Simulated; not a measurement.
# Sr2HN: what changed settings do

Aim: change settings of a sound input for Sr2HN at random, sound and unsound, see how each run ends, and step back from each failure until it runs.

Program: an electronic-structure code. Level of theory: DFT PBE, scalar-relativistic, plane waves, PAW for the reference; the trials change it, as their inputs show. These are calculated values, not measurements.

5 further runs of the same task are left out: 2 that didn't finish, 3 set aside as unsound or not needed.

## Step 1: The starting structure

The structure is trigonal, space group R-3m (No. 166). Conventional cell: a = 3.813 Å, b = 3.813 Å, c = 18.907 Å, α = 90.00°, β = 90.00°, γ = 120.00°. Sr (site symmetry 3m) has 3 N at 2.59 Å and 3 H at 2.84 Å as nearest neighbours. H (site symmetry -3m) is surrounded by 6 Sr at 2.84 Å. Around N (site symmetry -3m) lie 6 Sr at 2.59 Å.

Structure file:

```xyz
4
Lattice="1.9067 1.1009 6.3023 -1.9067 1.1009 6.3023 0.0000 -2.2017 6.3023" Properties=species:S:1:pos:R:3 pbc="T T T"
Sr    0.0000    0.0000   14.3929
Sr    0.0000    0.0000    4.5139
H     0.0000    0.0000    0.0000
N     0.0000    0.0000    9.4534
```

The structure comes from the Materials Project (structure only); it is used as listed.

## Step 2: The reference input

Contents of input.yaml:

```yaml
crystal:
  lattice:
    - [1.9067488437, 1.1008619582, 6.302261]
    - [-1.9067488437, 1.1008619582, 6.302261]
    - [0.0, -2.2017239163, 6.302261]
  atoms:
    - { symbol: Sr, position: [0.76125588, 0.76125588, 0.76125588] }
    - { symbol: Sr, position: [0.23874412, 0.23874412, 0.23874412] }
    - { symbol: H, position: [0.0, 0.0, 0.0] }
    - { symbol: "N", position: [0.5, 0.5, 0.5] }
basis:
  ecutwfc: 420
kpoints:
  mp_grid: { grid: [6, 6, 6] }
hamiltonian:
  xc: pbe
scf:
  occupations: { method: gaussian, width: 0.1 }
output:
  forces: true
  stress: true
  eigenvalues: true
```

Its results, from an earlier run: -1872.6893 eV/atom at zero smearing, pressure 0.40 GPa, largest force 0.018 eV/Å, gap on the mesh 1.82 eV, in 6 SCF cycles and 6 s.

These settings were drawn at random to show what each does; none of the numbers is a converged property of the crystal. Energies are extrapolated to zero smearing. Many trials also carry a cap on SCF cycles, which stays when other changes are undone.

## Step 3: Trial 1

Edit input.yaml of step 2 so:

```diff
@@ -13,3 +13,3 @@
 kpoints:
-  mp_grid: { grid: [6, 6, 6] }
+  mp_grid: { grid: [4, 4] }
 hamiltonian:
@@ -18,2 +18,5 @@
   occupations: { method: gaussian, width: 0.1 }
+  mixing: { algorithm: msr1, beta: 0.24 }
+  initial_density: { chi_scale: 0, normalization: atom }
+  max_iter: 40
 output:
```

Launch:

```sh
> dft run input.yaml --threads 1 --pin off --max-ram 1331MiB --backend cpu --events-out ev --progress --plain --runs-dir out
```

Standard output:

```text
Error: YAML parse error: error: line 14 column 14: invalid length 2, expected an array of length 3
  --> <input>:14:14
   |
12 |   ecutwfc: 420
13 | kpoints:
14 |   mp_grid: { grid: [4, 4] }
   |              ^ invalid length 2, expected an array of length 3
15 | hamiltonian:
16 |   xc: pbe
   |
```

It took 0.03 s on 1 thread, shared host; peak memory 0.05 GiB.

The program refuses the input.

## Step 4: Trial 1, with the k-points set back

Edit input.yaml of step 3 so:

```diff
@@ -13,3 +13,3 @@
 kpoints:
-  mp_grid: { grid: [4, 4] }
+  mp_grid: { grid: [6, 6, 6] }
 hamiltonian:
```

Launch:

```sh
> dft run input.yaml --threads 1 --pin off --max-ram 1331MiB --backend cpu --events-out ev --progress --plain --runs-dir out
```

Standard output (excerpt; [...] marks lines left out):

```text
[...]
SCF converged after 8 iterations
Free energy (F): -7490.757172 eV
[...]
E sigma→0 (E₀):  -7490.757172 eV
Fermi energy:    7.832227 eV
[...]
--- Forces (eV/Å), atoms counted from 1 ---
  atom   1  Sr     0.00000000    -0.00000000    -0.01821912
  atom   2  Sr     0.00000000     0.00000000     0.01821912
  atom   3  H      0.00000000     0.00000000     0.00000000
  atom   4  N     -0.00000000     0.00000000    -0.00000000
[...]
--- Stress (GPa, compression-positive) ---
        0.326726       0.000000       0.000000
        0.000000       0.326726       0.000000
        0.000000       0.000000       0.546241
  P = ⅓ Tr σ = 0.3999 GPa (3.999 kbar)
--- Band table (eV; the first three rows and the last of 32) ---
  k-point 0: bands = ["-26.8507", "-26.7502", "-9.5338", "-8.6857", "-8.6857", "-8.6299", "-8.5904", "-8.5904", "-3.5550", "3.3982", "5.4218", "6.7208", "6.7208", "11.3069", "11.5564", "11.6285", "11.6285"]
[...]
```

It took 6.6 s on 1 thread of an x86-64 CPU, shared host; peak memory 0.33 GiB.

The run converges in 8 SCF iterations on 32 irreducible k-points: the reference's energy to 0.01 meV per atom, pressure 0.40 GPa, largest force 0.018 eV/Å, gap between the k-points 1.82 eV.

## Step 5: Trial 2

Edit input.yaml of step 2 so:

```diff
@@ -11,3 +11,3 @@
 basis:
-  ecutwfc: 420
+  ecutwfc: -300
 kpoints:
@@ -18,2 +18,3 @@
   occupations: { method: gaussian, width: 0.1 }
+  max_iter: 96
 output:
```

Launch:

```sh
> dft run input.yaml --threads 1 --pin off --max-ram 1331MiB --backend cpu --events-out ev --progress --plain --runs-dir out
```

Standard output:

```text
Error: invalid value for `basis.ecutwfc`: must be finite and > 0; got -300 eV
```

Run time: 0.25 s. Hardware: 1 thread, shared host; peak memory 0.08 GiB.

The program refuses the input.

With the wavefunction cutoff set back no drawn change is left, and the reference run shows that this converges.

## Step 6: Trial 3

Contents of input.yaml:

```yaml
crystal:
  lattice:
    - [1.8347887124, 1.059315757, 6.0644155542]
    - [-1.8347887124, 1.059315757, 6.0644155542]
    - [0.0, -2.118631514, 6.0644155542]
  atoms:
    - { symbol: Sr, position: [0.76125588, 0.76125588, 0.76125588] }
    - { symbol: Sr, position: [0.23874412, 0.23874412, 0.23874412] }
    - { symbol: H, position: [0.0, 0.0, 0.0], spin: -1.0 }
    - { symbol: "N", position: [0.5, 0.5, 0.5] }
basis:
  ecutwfc: 400
kpoints:
  mp_grid: { grid: [3, 3, 3] }
hamiltonian:
  xc: lda
scf:
  occupations: { method: cold, width: "0.02 Ry" }
  lower_state_search: "off"
output:
  forces: true
  stress: true
  eigenvalues: true
  populations: true
  efg: {}
magnetization:
  spin_polarized: true
```

Launch:

```sh
> dft run input.yaml --threads 1 --pin off --max-ram 1331MiB --backend cpu --events-out ev --progress --plain --runs-dir out
```

Standard output:

```text
Warning: basis.ecutwfc = 400 eV is below the records' recommended 420 eV, and the density's cutoff is lower with it unless basis.ecutrho_ratio is high enough to keep the records' density cutoff: compare with a run at a higher cutoff
Warning: RAYON_NUM_THREADS=1 ignored (pool sized by the plan → 1); use --threads N
basis.fft_grid_basis auto: the FFT boxes are laid along the combinations [[1, 0, -1], [0, 1, -1], [0, 0, 1]] of the cell's own vectors, 3.670, 3.670 and 6.424 Å long. The dense box has 24×24×45 points. Along the cell's own vectors, as sized, it would have 45×45×45, 3.52 times as many. Of the 12 symmetry operations that the crystal satisfies within crystal.symmetry.tolerance (time reversal apart; of a slab, those that keep its plane) the dense box along the cell's own vectors carries 12, and the one as laid loses 8 of those. basis.fft_grid_basis: typed keeps the cell's own vectors: state it where this run's energies or levels are differenced outside the engine with another run's, or held beside a run that keeps those vectors.
Sr: output.efg is read without spin–orbit coupling, which moves field gradients at and beside such atoms by some per cent and up to a factor of two; PAW files take it under magnetization.noncollinear and magnetization.spin_orbit
Engine: dft, x86_64-unknown-linux-gnu
Pseudopotentials: kind: paw
Pseudopotential: Sr, paw, valence charge 10, recommended cutoff 420 eV (normal), Sr.paw
Pseudopotential: H, paw, valence charge 1, recommended cutoff 420 eV (normal), H.paw
Pseudopotential: N, paw, valence charge 5, recommended cutoff 420 eV (normal), N.paw
Functional definition: SPW92
  exchange = slater_x
  correlation = pw_c
Crystal: 4 atoms, lattice volume = 70.722 Å³
Basis set: ecut = 400 eV, 1267 PW (Γ), FFT grids on a1−a3, a2−a3, a3
Bands: 18, of which v1, the nominal top of the filled ones, is band 13 counted from 1 (12 counted from 0)
Symmetry: 12 space group operations
Space group: R-3m (ITA 166), of the structure as read, at distance tolerance 4.1e-5 Å
Magnetic group: BNS 166.97 (UNI 1327), of the structure as read, at distance tolerance 4.1e-5 Å
k-points: 6 of 27
Non-local potential: Sr, projectors of the file, l = 0: 3, l = 1: 2, l = 2: 2
Non-local potential: H, projectors of the file, l = 0: 2, l = 1: 1
Non-local potential: N, projectors of the file, l = 0: 2, l = 1: 2, l = 2: 1
PAW form: soft (Blöchl's): semilocal exchange-correlation on the pseudo side does not see the compensation charge
PAW frozen core: Sr, regenerated for the run's functional, and the local potential with it (the file was generated under x = pbe(κ = 0.804, μ = 0.2195149727645171), c = pbe(β = 0.06672455060314922))
PAW frozen core: N, regenerated for the run's functional, and the local potential with it (the file was generated under x = pbe(κ = 0.804, μ = 0.2195149727645171), c = pbe(β = 0.06672455060314922))
PAW one-centre angular grid: Sr, 110 points (default); XC on 64 Gauss nodes
PAW one-centre angular grid: H, 110 points (default); XC on 64 Gauss nodes
PAW one-centre angular grid: N, 110 points (default); XC on 64 Gauss nodes
Initial density: superposition of atomic densities (chi_scale 0.1, normalization cell, long waves kept (reshape's long-wave potential 0.12 eV rms))
Starting moments: Σ|m| = 1 μB on 1 of 4 sites
Initial wavefunctions: pseudopotential atomic-orbital guess
Functional: x = slater, c = lda
SCF iter   1: F=—  HF=-7280.658000 eV  |F-HF|=—  |Δ(HF+E_count)|=         —  Δρ=3.21e-2 (↑3.21e-2 ↓2.16e-2)  dr2=1.28e0  dr2_m=2.85e-1  M=-0.000 μB ∫|m|=0.282 μB  β_m=0.30  ethr=3.10e-3  ⟨swp⟩=6.7  Hψ=1304  notcnv=0
preconditioner: auto → none  [insulator: Δε(μ)=2.495 eV  Ē_g=14.529 eV  σ=0.272 eV  W_gap=1.00  n_scr=16 (ndim 8)  ℏωp=20.7 eV  f_vac=0.000  D(μ)=0.00/eV (n_scr^D=0)  ε∞_Penn≈3.0]
SCF iter   2: F=—  HF=-7280.796054 eV  |F-HF|=—  |Δ(HF+E_count)|=   1.38e-1  S|Δr|=   8.89e-7  Δρ=2.59e-2 (↑2.59e-2 ↓1.75e-2)  dr2=4.87e-1  dr2_m=1.81e-1  M=-0.000 μB ∫|m|=0.198 μB  β_m=0.30  ethr=3.10e-3  ⟨swp⟩=2.0  Hψ=335  notcnv=0  defer=6
SCF iter   3: F=—  HF=-7280.892144 eV  |F-HF|=—  |Δ(HF+E_count)|=   9.61e-2  S|Δr|=   8.47e-7  Δρ=1.76e-2 (↑1.76e-2 ↓1.19e-2)  dr2=1.86e-1  dr2_m=1.09e-1  M=-0.000 μB ∫|m|=0.145 μB  β_m=0.30  ethr=1.87e-3  ⟨swp⟩=1.8  Hψ=283  notcnv=0  defer=6
SCF iter   4: F=—  HF=-7280.952607 eV  |F-HF|=—  |Δ(HF+E_count)|=   6.05e-2  S|Δr|=   2.29e-7  Δρ=1.08e-2 (↑9.68e-3 ↓1.08e-2)  dr2=4.84e-3  dr2_m=6.65e-2  M=-0.000 μB ∫|m|=0.106 μB  β_m=0.30  ethr=7.17e-4  ⟨swp⟩=2.0  Hψ=330  notcnv=0  defer=9
SCF iter   5: F=—  HF=-7280.994304 eV  |F-HF|=—  |Δ(HF+E_count)|=   4.17e-2  S|Δr|=   2.70e-8  Δρ=7.84e-3 (↑7.63e-3 ↓7.84e-3)  dr2=1.40e-3  dr2_m=3.82e-2  M=-0.000 μB ∫|m|=0.081 μB  β_m=0.30  ethr=1.86e-5  ⟨swp⟩=2.7  Hψ=382  notcnv=0  defer=7
SCF iter   6: F=—  HF=-7281.018357 eV  |F-HF|=—  |Δ(HF+E_count)|=   2.41e-2  S|Δr|=   2.31e-8  Δρ=5.90e-3 (↑5.78e-3 ↓5.90e-3)  dr2=5.52e-5  dr2_m=2.21e-2  M=-0.000 μB ∫|m|=0.062 μB  β_m=0.30  ethr=5.37e-6  ⟨swp⟩=3.3  Hψ=398  notcnv=0  defer=7
SCF iter   7: F=—  HF=-7281.031747 eV  |F-HF|=—  |Δ(HF+E_count)|=   1.34e-2  S|Δr|=   3.51e-9  Δρ=4.47e-3 (↑4.47e-3 ↓4.43e-3)  dr2=1.29e-5  dr2_m=1.28e-2  M=-0.000 μB ∫|m|=0.047 μB  β_m=0.30  ethr=2.12e-7  ⟨swp⟩=3.3  Hψ=361  notcnv=0  defer=7
SCF iter   8: F=—  HF=-7281.039380 eV  |F-HF|=—  |Δ(HF+E_count)|=   7.63e-3  S|Δr|=   5.79e-9  Δρ=3.42e-3 (↑3.42e-3 ↓3.38e-3)  dr2=1.69e-6  dr2_m=7.49e-3  M=-0.000 μB ∫|m|=0.037 μB  β_m=0.30  ethr=4.96e-8  ⟨swp⟩=3.7  Hψ=396  notcnv=0  defer=6
Mixer restart at iter 8: flushing history
spin-set hold released at iteration 8 (site moments contracting): the magnetisation degrees of freedom join the quasi-Newton model from the next iteration; the mixer history was flushed
SCF iter   9: F=—  HF=-7281.043751 eV  |F-HF|=—  |Δ(HF+E_count)|=   4.37e-3  S|Δr|=  3.76e-10  Δρ=2.62e-3 (↑2.62e-3 ↓2.58e-3)  dr2=1.75e-6  dr2_m=4.38e-3  M=-0.000 μB ∫|m|=0.028 μB  β_m=0.65  ethr=6.50e-9  ⟨swp⟩=4.0  Hψ=400  notcnv=0  defer=6
[... 1 line left out ...]
SCF iter  11: F=—  HF=-7281.049786 eV  |F-HF|=—  |Δ(HF+E_count)|=   1.08e-5  S|Δr|=   9.57e-9  Δρ=5.99e-5 (↑5.99e-5 ↓5.75e-5)  dr2=1.31e-5  dr2_m=4.46e-7  M=0.000 μB ∫|m|=0.001 μB  β_m=0.66  ethr=6.50e-9  ⟨swp⟩=2.4  Hψ=408  notcnv=0  defer=6
SCF iter  12: F=—  HF=-7281.049786 eV  |F-HF|=—  |Δ(HF+E_count)|=   8.64e-7  S|Δr|=   1.19e-8  Δρ=4.57e-5 (↑4.57e-5 ↓4.46e-5)  dr2=6.76e-6  dr2_m=3.07e-7  M=0.000 μB ∫|m|=0.000 μB  β_m=0.53  ethr=6.50e-9  ⟨swp⟩=2.7  Hψ=356  notcnv=0  defer=6
SCF iter  13: F=—  HF=-7281.049785 eV  |F-HF|=—  |Δ(HF+E_count)|=   2.63e-7  S|Δr|=   2.83e-9  Δρ=1.87e-5 (↑1.87e-5 ↓1.71e-5)  dr2=1.04e-6  dr2_m=7.33e-8  M=0.000 μB ∫|m|=0.000 μB  β_m=0.60  ethr=6.50e-9  ⟨swp⟩=2.0  Hψ=270  notcnv=0  defer=6
iter 14 did not close the SCF: its close was put off for a magnetic moment that had not settled (scf_convergence_deferred on its scf_iter line)
SCF iter  14: F=-7281.049785 eV  HF=-7281.049785 eV  |F-HF|=3.15e-8  |Δ(HF+E_count)|=   3.45e-8  S|Δr|=   1.53e-9  Δρ=5.85e-6 (↑5.85e-6 ↓3.85e-6)  dr2=5.31e-8  dr2_m=6.76e-9  M=0.000 μB ∫|m|=0.000 μB  β_m=0.60  ethr=3.85e-10  ⟨swp⟩=7.0  Hψ=1105  notcnv=0
iter 15 did not close the SCF: its close was put off for a magnetic moment that had not settled (scf_convergence_deferred on its scf_iter line)
SCF iter  15: F=-7281.049785 eV  HF=-7281.049785 eV  |F-HF|=2.46e-10  |Δ(HF+E_count)|=   7.54e-9  S|Δr|=  3.63e-10  Δρ=1.59e-6 (↑1.59e-6 ↓9.91e-7)  dr2=7.41e-10  dr2_m=1.06e-9  M=0.000 μB ∫|m|=0.000 μB  β_m=0.76  ethr=2.04e-10  ⟨swp⟩=2.2  Hψ=669  notcnv=0
iter 16 did not close the SCF: its close was put off for a magnetic moment that had not settled (scf_convergence_deferred on its scf_iter line)
SCF iter  16: F=-7281.049785 eV  HF=-7281.049785 eV  |F-HF|=1.27e-11  |Δ(HF+E_count)|=   1.10e-9  S|Δr|=  4.87e-11  Δρ=2.65e-7 (↑2.65e-7 ↓2.14e-7)  dr2=9.33e-12  dr2_m=3.54e-11  M=0.000 μB ∫|m|=0.000 μB  β_m=0.85  ethr=2.85e-12  ⟨swp⟩=1.0  Hψ=576  notcnv=0
SCF iter  17: F=-7281.049785 eV  HF=-7281.049785 eV  |F-HF|=0.00e0  |Δ(HF+E_count)|=  3.00e-11  S|Δr|=  2.95e-12  Δρ=4.57e-8 (↑4.57e-8 ↓3.80e-8)  dr2=7.76e-13  dr2_m=9.66e-13  M=0.000 μB ∫|m|=0.000 μB  ethr=1.00e-12  ⟨swp⟩=1.0  Hψ=493  notcnv=0
WARN: the starting moments were not kept: the SCF closed with an absolute magnetisation of 7.5e-7 μB, where they sum to 1 μB in size (1 site). That is at most 0.1 of that sum. Measured as dr2_m measures the in/out step, that magnetisation stands 2.0e-13 eV from none, at or under the dr2_threshold of 1.0e-7 eV: it is no larger than a step whose dr2_m would equal this threshold. The system may hold no moment; this SCF shows only that its start led to no more than that. To try another start: raise the starting moments (crystal.atoms[].spin, magnetization.per_species, magnetization.initial_magnetization, or on a non-collinear deck that types none of these the spinor_matrix: blocks that start its atoms; where the total moment is fixed, keep their sum and leave initial_magnetization as it is; typed ones take the place of any that the run laid by itself, positive ones on a crystal's lanthanoids without a Hubbard term where scf.initial_density.shell_occupations: [] is typed) or, if the notice of its spin-set hold's release reads "site moments contracting" or "site moments show no strong build", lengthen the hold (scf.mixing.spin_hold: { on: { confirm: 4 } }). Each may lead to a state that holds a moment. A second SCF, from the converged charge density, with the starting moments and any scf.initial_density.shell_occupations laid on it anew, would have followed, and was not run: the deck does not ask for one (magnetization.retry_lost_moments is false, the default). To let it run, set magnetization.retry_lost_moments: true and run the deck again, where that key's refused combinations let it; where memory then withholds it, that run's warning says so.
SCF 1 converged in 17 iterations: F = -7281.049785 eV  dr2 = 7.76e-13
this state was not tested for a lower state beside it, because cold or Methfessel-Paxton smearing, or corrected tetrahedra, fill the levels in a way that the test cannot read (fill_not_monotonic; see scf.lower_state_search)
SCF converged after 17 iterations
Magnetization: 0.0000 μB (13.0000 up, 13.0000 down)
Absolute magnetization: 0.0000 μB (∫|ρ↑−ρ↓|, with the PAW one-centre terms)
Spin contamination: 0.0000 ħ² per cell (⟨S²⟩ above its minimum at these occupations)
Per-site moments (μB) at R_I (Å): [(3.629009365301384e-8, 1.0277930002212852), (3.629009366015199e-8, 1.0277930002212856), (1.1078392301895765e-8, 1.1259092324672475), (-3.530709866870894e-7, 1.0277930002212852)]
Free energy (F): -7281.049785 eV
F+E_penalty+E_count: -7281.049785 eV  (lagrangian_ev)
Harris-Foulkes:  -7281.049785 eV  (|F-HF|=0.00e0)
Internal energy: -7281.049785 eV  (E = F + TS)
E sigma→0 (E₀):  -7281.049785 eV
Fermi energy:    8.930072 eV
Step filling:    the computed levels leave a gap of 2.2604 eV = 8.3 smearing widths at the electron count; against every level under it full and every level over it empty, smearing changes F+E_penalty+E_count by -5.02e-9 meV and its σ→0 estimate by -9.43e-7 meV
--- Per-component energies (eV) ---
  E_band       = -146.399793
  E_kinetic    = 639.905777
  E_local      = -1562.870344  (includes V_loc(G=0)·N_el)
  E_nonlocal   = 461.049084
  E_hartree    = 418.551367
  E_xc         = -414.426500
  E_vxc        = -415.016476  (∫ρ·V_xc dr)
  E_paw        = -5312.145552  (= ΣΔE_a)
  E_vpaw       = -106.569350  (= ΣTr[D̂ρ^β])
  E_aug_tail   = -0.001230  (compensation charges beyond the density's cutoff)
  E_ewald      = -1511.780702
  E_core_change = 0.668315  (= ΣΔE_core)
  E_smearing   = 0.000000  (= −TS)
  E_closure    = 0.000000  (closes the sum)
  E_count      = -0.000000  (occupations off the electron count; not in F)
  Σ components = -7281.049785   (vs F -7281.049785, Δ=0.00e0)
--- Forces (eV/Å), atoms counted from 1 ---
  atom   1  Sr    -0.00000000     0.00000000    -0.61888335
  atom   2  Sr     0.00000000     0.00000000     0.61888335
  atom   3  H      0.00000000     0.00000000     0.00000000
  atom   4  N      0.00000000     0.00000000     0.00000000
  max |Σ_I F_I| component: 1.11e-16 eV/Å
--- Stress (GPa, compression-positive) ---
        3.495567       0.000000       0.000000
        0.000000       3.495567       0.000000
        0.000000       0.000000       3.739900
  P = ⅓ Tr σ = 3.5770 GPa (35.770 kbar)
--- PAW observables at the nuclei: V_zz in 10²¹ V/m², potentials from the cell's mean, atoms counted from 1 ---
  atom   1  Sr V_zz =    +5.409916   η = 0.0000   by run symmetry: allowed
            electrostatic potential = -5510.898949 V   contact ρ = 399275.159927 e/Å³   contact ρ_s (e/Å³): all electrons +0.000002, valence +0.000003
  atom   2  Sr V_zz =    +5.409916   η = 0.0000   by run symmetry: allowed
            electrostatic potential = -5510.898949 V   contact ρ = 399275.159927 e/Å³   contact ρ_s (e/Å³): all electrons +0.000002, valence +0.000003
  atom   3  H  V_zz =    +0.032257   η = 0.0000   by run symmetry: allowed
            electrostatic potential = -43.903481 V   contact ρ = 2.521711 e/Å³   contact ρ_s (e/Å³): all electrons -0.000000, valence -0.000000
  atom   4  N  V_zz =    +0.984257   η = 0.0000   by run symmetry: allowed
            electrostatic potential = -517.398855 V   contact ρ = 1392.397463 e/Å³   contact ρ_s (e/Å³): all electrons -0.000003, valence -0.000003
--- Band table (eV; the first three rows and the last of 12) ---
  k-point 0 ↑: bands = ["-25.6140", "-25.4467", "-8.6353", "-7.3981", "-7.3981", "-7.2891", "-7.2668", "-7.2668", "-2.5093", "4.2856", "5.9355", "7.2994", "7.2994", "12.3554", "12.5046", "12.5046", "12.6356", "13.6375"]
  k-point 1 ↑: bands = ["-25.5153", "-25.4246", "-8.4858", "-8.0475", "-7.7629", "-7.5876", "-7.4010", "-7.3486", "-2.2281", "4.7826", "6.8654", "7.3912", "7.5693", "10.2361", "10.7687", "12.6000", "13.3433", "13.4695"]
  k-point 2 ↑: bands = ["-25.5149", "-25.4249", "-8.5164", "-8.1525", "-7.6532", "-7.6165", "-7.3494", "-7.3173", "-2.2430", "4.6111", "7.0535", "7.4394", "7.5429", "9.8655", "11.0149", "12.2913", "13.1534", "13.8604"]
  k-point 5 ↓: bands = ["-25.5068", "-25.4333", "-8.5283", "-8.0939", "-7.6177", "-7.6038", "-7.4401", "-7.3312", "-2.2442", "4.8973", "6.6376", "7.4183", "7.5375", "10.0783", "10.5237", "12.5139", "13.9421", "14.4100"]
--- Löwdin populations: 4 sites ---
  site symbol       q [e]    m [muB]
     0     Sr      8.4936     0.0000
     1     Sr      8.4936     0.0000
     2      H      1.6026     0.0000
     3      N      6.7336    -0.0000
  spilling = 0.026022 (of n_electrons = 26.000000)
```

Wall time 12 s (1 thread of an x86-64 CPU, shared host); peak memory 0.33 GiB.

The run converges in 17 SCF iterations on 6 irreducible k-points: pressure 3.58 GPa, largest force 0.619 eV/Å, gap between the k-points 2.26 eV, cell moment 0.00 μB. It warns that the cutoff lies under the recommended one; that field gradients leave spin–orbit coupling out; that the starting moments were lost; that the state wasn't tested for a lower one.

(Part 1 of 2 ends here.)
